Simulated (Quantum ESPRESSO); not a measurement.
# PrZn (Pm-3m) in Quantum ESPRESSO: reference runs

How does PrZn come out in PBE? The cell is run as given.

Everything below comes from runs of Quantum ESPRESSO 7.5. Logs are shortened: lines on timing, memory, paths and dates and some standing lists are left out, and cuts for length are marked.

## 1. The structure

The structure is cubic, space group Pm-3m (No. 221). The conventional cell has a = 3.692 Å, b = 3.692 Å, c = 3.692 Å, α = 90.00°, β = 90.00°, γ = 90.00°. Around Pr (site symmetry m-3m) lie 8 Zn at 3.20 Å. Zn (site symmetry m-3m) has 8 Pr at 3.20 Å as nearest neighbours.

## 2. Single point, PBE, collinear spin, ferromagnetic start

Contents of pw.in:

```
&CONTROL
  calculation = 'scf'
  prefix = 'pwscf'
  outdir = './tmp'
  pseudo_dir = './pseudo'
  tprnfor = .true.
  tstress = .true.
  disk_io = 'low'
/
&SYSTEM
  ibrav = 0
  nat = 2
  ntyp = 2
  ecutwfc = 55
  ecutrho = 440
  nbnd = 27
  occupations = 'smearing'
  smearing = 'fd'
  degauss = 0.00367493
  nspin = 2
  starting_magnetization(1) = 0.1538
  starting_magnetization(2) = 0
/
&ELECTRONS
  conv_thr = 4d-10
  electron_maxstep = 120
  mixing_beta = 0.3
/
ATOMIC_SPECIES
Pr   140.9077 Pr.paw.z_13.atompaw.wentzcovitch.v1.2.upf
Zn    65.3800 Zn_pbe_v1.uspp.F.UPF
CELL_PARAMETERS angstrom
   3.6920000000    0.0000000000    0.0000000000
   0.0000000000    3.6920000000    0.0000000000
   0.0000000000    0.0000000000    3.6920000000
ATOMIC_POSITIONS crystal
Pr     0.0000000000    0.0000000000    0.0000000000
Zn     0.5000000000    0.5000000000    0.5000000000
K_POINTS automatic
7 7 7 0 0 0
```

Contents of pp_density.in:

```
&INPUTPP
  prefix = 'pwscf'
  outdir = './tmp'
  filplot = 'density.dat'
  plot_num = 0
/
&PLOT
  nfile = 1
  filepp(1) = 'density.dat'
  iflag = 3
  output_format = 6
  fileout = 'density.cube'
/
```

Contents of pp_potential.in:

```
&INPUTPP
  prefix = 'pwscf'
  outdir = './tmp'
  filplot = 'potential.dat'
  plot_num = 11
/
&PLOT
  nfile = 1
  filepp(1) = 'potential.dat'
  iflag = 3
  output_format = 6
  fileout = 'potential.cube'
/
```

Contents of pp_spin.in:

```
&INPUTPP
  prefix = 'pwscf'
  outdir = './tmp'
  filplot = 'spin.dat'
  plot_num = 6
/
&PLOT
  nfile = 1
  filepp(1) = 'spin.dat'
  iflag = 3
  output_format = 6
  fileout = 'spin.cube'
/
```

Potentials or basis: SSSP 1.3 efficiency PBE.

Command:

```sh
OMP_NUM_THREADS=1 pw.x -in pw.in > pw.out
OMP_NUM_THREADS=1 pp.x -in pp_density.in > pp_density.out
OMP_NUM_THREADS=1 pp.x -in pp_potential.in > pp_potential.out
OMP_NUM_THREADS=1 pp.x -in pp_spin.in > pp_spin.out
```

pw.out:

```text
This program is part of the open-source Quantum ESPRESSO suite
     for quantum simulation of materials; please cite
         "P. Giannozzi et al., J. Phys.:Condens. Matter 21 395502 (2009);
         "P. Giannozzi et al., J. Phys.:Condens. Matter 29 465901 (2017);
         "P. Giannozzi et al., J. Chem. Phys. 152 154105 (2020);
     in publications or presentations arising from this work. More details at

     file Pr.paw.z_13.atompaw.wentzcovitch.v1.2.upf: wavefunction(s)  6S 0P 5D 0D 0F renormalized
     Message from routine setup:
     using ibrav=0 with symmetry is DISCOURAGED, use correct ibrav instead

     G-vector sticks info
     --------------------
     sticks:   dense  smooth     PW     G-vecs:    dense   smooth      PW
     Sum        1701     853    249                52923    18805    2969

     Using Slab Decomposition

     bravais-lattice index     =            0
     lattice parameter (alat)  =       6.9769  a.u.
     unit-cell volume          =     339.6109 (a.u.)^3
     number of atoms/cell      =            2
     number of atomic types    =            2
     number of electrons       =        33.00
     number of Kohn-Sham states=           27
     kinetic-energy cutoff     =      55.0000  Ry
     charge density cutoff     =     440.0000  Ry
     scf convergence threshold =      4.0E-10
     mixing beta               =       0.3000
     number of iterations used =            8  plain     mixing
     Exchange-correlation= SLA  PW   PBE  PBE
                           (   1   4   3   4   0   0   0)

     celldm(1)=   6.976869  celldm(2)=   0.000000  celldm(3)=   0.000000
     celldm(4)=   0.000000  celldm(5)=   0.000000  celldm(6)=   0.000000

     crystal axes: (cart. coord. in units of alat)
               a(1) = (   1.000000   0.000000   0.000000 )
               a(2) = (   0.000000   1.000000   0.000000 )
               a(3) = (   0.000000   0.000000   1.000000 )

     reciprocal axes: (cart. coord. in units 2 pi/alat)
               b(1) = (  1.000000  0.000000  0.000000 )
               b(2) = (  0.000000  1.000000  0.000000 )
               b(3) = (  0.000000  0.000000  1.000000 )

     PseudoPot. # 1 for Pr read from file:
     Pr.paw.z_13.atompaw.wentzcovitch.v1.2.upf
     Pseudo is Projector augmented-wave + core cor, Zval = 13.0
     Generated using ATOMPAW code
     Shape of augmentation charge: BESSEL
     Using radial grid of 1103 points,  8 beta functions with:
                l(1) =   0
                l(2) =   0
                l(3) =   1
                l(4) =   1
                l(5) =   2
                l(6) =   2
                l(7) =   3
                l(8) =   3
     Q(r) pseudized with 0 coefficients

     PseudoPot. # 2 for Zn read from file:
     Zn_pbe_v1.uspp.F.UPF
     Pseudo is Ultrasoft, Zval = 20.0
     Generated by new atomic code, or converted to UPF format
     Using radial grid of  943 points,  6 beta functions with:
                l(1) =   0
                l(2) =   0
                l(3) =   1
                l(4) =   1
                l(5) =   2
                l(6) =   2
     Q(r) pseudized with  8 coefficients,  rinner =    1.100   1.100   1.100
                                                       1.100   1.100

     atomic species   valence    mass     pseudopotential
     Pr               13.00   140.90770     Pr( 1.00)
     Zn               20.00    65.38000     Zn( 1.00)

     Starting magnetic structure
     atomic species   magnetization
     Pr              0.154
     Zn              0.000

     48 Sym. Ops., with inversion, found

   Cartesian axes

     site n.     atom                  positions (alat units)
         1        Pr     tau(   1) = (   0.0000000   0.0000000   0.0000000  )
         2        Zn     tau(   2) = (   0.5000000   0.5000000   0.5000000  )

     number of k points=    20  Fermi-Dirac smearing, width (Ry)=  0.0037
                       cart. coord. in units 2pi/alat
        k(    1) = (   0.0000000   0.0000000   0.0000000), wk =   0.0029155
        k(    2) = (   0.0000000   0.0000000   0.1428571), wk =   0.0174927
        k(    3) = (   0.0000000   0.0000000   0.2857143), wk =   0.0174927
        k(    4) = (   0.0000000   0.0000000   0.4285714), wk =   0.0174927
        k(    5) = (   0.0000000   0.1428571   0.1428571), wk =   0.0349854
        k(    6) = (   0.0000000   0.1428571   0.2857143), wk =   0.0699708
[... 12 lines left out ...]
        k(   19) = (   0.2857143   0.4285714   0.4285714), wk =   0.0699708
        k(   20) = (   0.4285714   0.4285714   0.4285714), wk =   0.0233236

     Dense  grid:    52923 G-vectors     FFT dimensions: (  48,  48,  48)

     Smooth grid:    18805 G-vectors     FFT dimensions: (  36,  36,  36)

     Generating pointlists ...
     new r_m :   0.3572 (alat units)  2.4924 (a.u.) for type    1
     new r_m :   0.3572 (alat units)  2.4924 (a.u.) for type    2

     Initial potential from superposition of free atoms

     starting charge      32.9924, renormalised to      33.0000
     Starting wfcs are   45 randomized atomic wfcs

     Self-consistent Calculation

     iteration #  1     ecut=    55.00 Ry     beta= 0.30
     Davidson diagonalization with overlap
     ethr =  1.00E-02,  avg # of iterations =  2.1

     total energy              =    -969.67372336 Ry
     estimated scf accuracy    <       0.58185140 Ry

     total magnetization       =     3.30 Bohr mag/cell
     absolute magnetization    =     3.30 Bohr mag/cell

     iteration #  2     ecut=    55.00 Ry     beta= 0.30
     Davidson diagonalization with overlap
     ethr =  1.76E-03,  avg # of iterations =  3.0

     total energy              =    -969.79874212 Ry
     estimated scf accuracy    <       2.42709166 Ry

     total magnetization       =     0.79 Bohr mag/cell
     absolute magnetization    =     0.79 Bohr mag/cell

     iteration #  3     ecut=    55.00 Ry     beta= 0.30
     Davidson diagonalization with overlap
     ethr =  1.76E-03,  avg # of iterations =  1.7

     total energy              =    -969.90237542 Ry
     estimated scf accuracy    <       0.06905896 Ry

     total magnetization       =     2.25 Bohr mag/cell
     absolute magnetization    =     2.25 Bohr mag/cell
[... 305 lines left out ...]
     total energy              =    -969.93262510 Ry
     estimated scf accuracy    <          4.4E-10 Ry

     total magnetization       =     2.67 Bohr mag/cell
     absolute magnetization    =     2.67 Bohr mag/cell

     iteration # 35     ecut=    55.00 Ry     beta= 0.30
     Davidson diagonalization with overlap
     ethr =  1.34E-12,  avg # of iterations =  2.0

     total energy              =    -969.93262510 Ry
     estimated scf accuracy    <          4.0E-10 Ry

     total magnetization       =     2.67 Bohr mag/cell
     absolute magnetization    =     2.67 Bohr mag/cell

     iteration # 36     ecut=    55.00 Ry     beta= 0.30
     Davidson diagonalization with overlap
     ethr =  1.22E-12,  avg # of iterations =  1.5

     Magnetic moment per site  (integrated on atomic sphere of radius R)
     atom   1 (R=0.357)  charge= 10.6680  magn=  2.3051
     atom   2 (R=0.357)  charge= 19.5533  magn=  0.0599

     End of self-consistent calculation

 ------ SPIN UP ------------

          k = 0.0000 0.0000 0.0000 (  2325 PWs)   bands (ev):

  -114.0254 -68.1709 -68.1709 -68.1709 -24.1939  -5.9171  -5.9171  -5.9171
     4.9443   4.9443   5.1159   5.1159   5.1159   5.5658  11.4645  11.4645
    11.8001  11.9011  11.9011  11.9011  12.4150  12.4150  12.4150  16.4801
    16.4801  16.4801  17.0827

          k = 0.0000 0.0000 0.1429 (  2337 PWs)   bands (ev):

  -114.0254 -68.1710 -68.1709 -68.1709 -24.1843  -6.0590  -5.9055  -5.9055
     4.9548   4.9818   5.1144   5.1144   5.1183   5.8882  11.5327  11.5577
    11.7958  11.8265  11.9187  11.9187  12.4016  12.4292  12.4292  15.1949
    15.1949  16.2981  16.5146

          k = 0.0000 0.0000 0.2857 (  2320 PWs)   bands (ev):

  -114.0254 -68.1710 -68.1709 -68.1709 -24.1625  -6.3604  -5.8791  -5.8791
     4.9784   5.0625   5.1116   5.1116   5.1237   6.7518  10.9709  11.7093
    11.7862  11.8302  11.9742  11.9742  12.3574  12.4672  12.4672  13.9741
    13.9741  16.2657  16.5940

          k = 0.0000 0.0000 0.4286 (  2348 PWs)   bands (ev):

  -114.0254 -68.1711 -68.1710 -68.1710 -24.1450  -6.5871  -5.8577  -5.8577
     4.9973   5.1100   5.1100   5.1235   5.1280   7.9626   9.5756  11.7787
    11.8706  11.8976  12.0519  12.0519  12.2862  12.5227  12.5227  13.2376
    13.2376  16.6598  17.6813

          k = 0.0000 0.1429 0.1429 (  2353 PWs)   bands (ev):
[... 90 lines left out ...]
          k = 0.2857 0.2857 0.4286 (  2363 PWs)   bands (ev):

  -114.0254 -68.1711 -68.1711 -68.1711 -24.0854  -6.4510  -6.2191  -6.2030
     5.0216   5.0665   5.0913   5.1237   5.1820   8.2652  10.7645  10.7712
    11.5749  11.8999  11.9035  11.9056  12.5640  12.6540  12.6783  14.4401
    14.4808  15.3819  16.1301

          k = 0.2857 0.4286 0.4286 (  2336 PWs)   bands (ev):

  -114.0254 -68.1711 -68.1711 -68.1710 -24.0688  -6.4179  -6.4135  -6.1826
     5.0366   5.0705   5.0802   5.1439   5.2144   8.4410  10.4739  10.5786
    11.4386  11.9087  11.9111  11.9264  12.5890  12.6344  12.6545  14.2100
    14.6265  16.4611  16.5130

          k = 0.4286 0.4286 0.4286 (  2344 PWs)   bands (ev):

  -114.0254 -68.1711 -68.1711 -68.1711 -24.0524  -6.3876  -6.3829  -6.3829
     5.0691   5.0898   5.0898   5.2142   5.2142   9.0791  10.0068  10.0068
    10.9923  11.9161  11.9161  11.9202  12.5924  12.6135  12.6135  13.1111
    16.8896  16.8896  17.3021

 ------ SPIN DOWN ----------

          k = 0.0000 0.0000 0.0000 (  2325 PWs)   bands (ev):

  -114.0098 -68.1565 -68.1565 -68.1565 -23.1118  -5.0450  -5.0450  -5.0450
     4.9737   4.9737   5.1294   5.1294   5.1294   5.8459  12.1263  12.1263
    13.3822  13.3822  13.3822  13.5009  13.5009  13.5009  14.2451  17.0851
    17.0851  17.0851  17.4634

          k = 0.0000 0.0000 0.1429 (  2337 PWs)   bands (ev):

  -114.0098 -68.1565 -68.1565 -68.1565 -23.1017  -5.1932  -5.0327  -5.0327
     4.9827   5.0096   5.1284   5.1284   5.1318   6.1691  12.1697  12.2055
    13.3635  13.3914  13.3958  13.3958  13.5052  13.5052  14.2368  15.7514
    15.7514  16.8093  17.1231

          k = 0.0000 0.0000 0.2857 (  2320 PWs)   bands (ev):

  -114.0098 -68.1566 -68.1565 -68.1565 -23.0789  -5.5070  -5.0048  -5.0048
     5.0028   5.0872   5.1268   5.1268   5.1374   7.0329  11.4394  12.4121
    13.3034  13.4210  13.4282  13.4282  13.5189  13.5189  14.2184  14.5892
    14.5892  16.9163  17.2102

          k = 0.0000 0.0000 0.4286 (  2348 PWs)   bands (ev):

  -114.0098 -68.1566 -68.1565 -68.1565 -23.0605  -5.7422  -4.9823  -4.9823
     5.0190   5.1262   5.1262   5.1419   5.1463   8.2260   9.9780  12.6316
    13.2141  13.4645  13.4645  13.5440  13.5466  13.5466  13.9286  13.9286
    14.2041  17.2818  18.3089

          k = 0.0000 0.1429 0.1429 (  2353 PWs)   bands (ev):
[... 90 lines left out ...]
          k = 0.2857 0.2857 0.4286 (  2363 PWs)   bands (ev):

  -114.0098 -68.1567 -68.1566 -68.1566 -22.9982  -5.5930  -5.3531  -5.3354
     5.0425   5.0854   5.1106   5.1433   5.2003   8.4950  11.1466  11.1480
    13.4392  13.5226  13.5683  13.5807  13.6207  13.6352  13.6725  15.2306
    15.2350  16.0214  16.6981

          k = 0.2857 0.4286 0.4286 (  2336 PWs)   bands (ev):

  -114.0098 -68.1567 -68.1566 -68.1566 -22.9809  -5.5570  -5.5519  -5.3136
     5.0579   5.0898   5.1002   5.1637   5.2309   8.6812  10.8341  10.9415
    13.0160  13.5702  13.5807  13.5963  13.6086  13.6211  13.6331  15.2494
    15.4116  17.1044  17.1082

          k = 0.4286 0.4286 0.4286 (  2344 PWs)   bands (ev):

  -114.0098 -68.1567 -68.1566 -68.1566 -22.9637  -5.5242  -5.5191  -5.5191
     5.0897   5.1099   5.1099   5.2306   5.2306   9.3593  10.3511  10.3511
    11.8194  13.5788  13.5965  13.5965  13.6252  13.6252  13.6278  14.8900
    17.5867  17.5867  17.9248

     the Fermi energy is    11.8821 ev

!    total energy              =    -969.93262511 Ry
     estimated scf accuracy    <          6.0E-11 Ry
     smearing contrib. (-TS)   =      -0.00767384 Ry
     internal energy E=F+TS    =    -969.92495127 Ry

     The total energy is F=E-TS. E is the sum of the following terms:
     one-electron contribution =    -442.88546400 Ry
     hartree contribution      =     237.92111463 Ry
     xc contribution           =     -54.28448194 Ry
     ewald contribution        =    -291.16628294 Ry
     one-center paw contrib.   =    -419.50983702 Ry

     total magnetization       =     2.67 Bohr mag/cell
     absolute magnetization    =     2.67 Bohr mag/cell

     convergence has been achieved in  36 iterations

     Forces acting on atoms (cartesian axes, Ry/au):

     atom    1 type  1   force =     0.00000000    0.00000000    0.00000000
     atom    2 type  2   force =     0.00000000    0.00000000    0.00000000

     Total force =     0.000000     Total SCF correction =     0.000000

     Computing stress (Cartesian axis) and pressure

          total   stress  (Ry/bohr**3)                   (kbar)     P=       -3.80
  -0.00002582   0.00000000   0.00000000           -3.80        0.00        0.00
   0.00000000  -0.00002582   0.00000000            0.00       -3.80        0.00
   0.00000000   0.00000000  -0.00002582            0.00        0.00       -3.80

=------------------------------------------------------------------------------=
   JOB DONE.
=------------------------------------------------------------------------------=
```

It took 4.7 min on 1 thread of Intel Xeon Platinum 8375C at 2.90GHz (Ice Lake), shared host; peak memory 0.59 GiB.

Results:

| Property | Result |
| --- | --- |
| Free energy | -13196.6056 eV |
| Pressure | -0.4 GPa |
| Band gap on the k mesh | none (metal or under the smearing width) |
| Net moment | 2.67 μB per cell |
| Absolute moment | 2.67 μB per cell |
| Site moments | Pr +2.31; Zn +0.06 μB |
| Valence electrons inside the program's atomic spheres | Pr 10.67; Zn 19.55 |

Caveat: the magnetic or orbital state may not be the lowest; spin-orbit coupling is left out, which moves the levels of the heavy elements; without U or exact exchange the f levels are misplaced, which can close gaps and shift moments and volumes. The state reached can hang on the start; a lower one may exist.
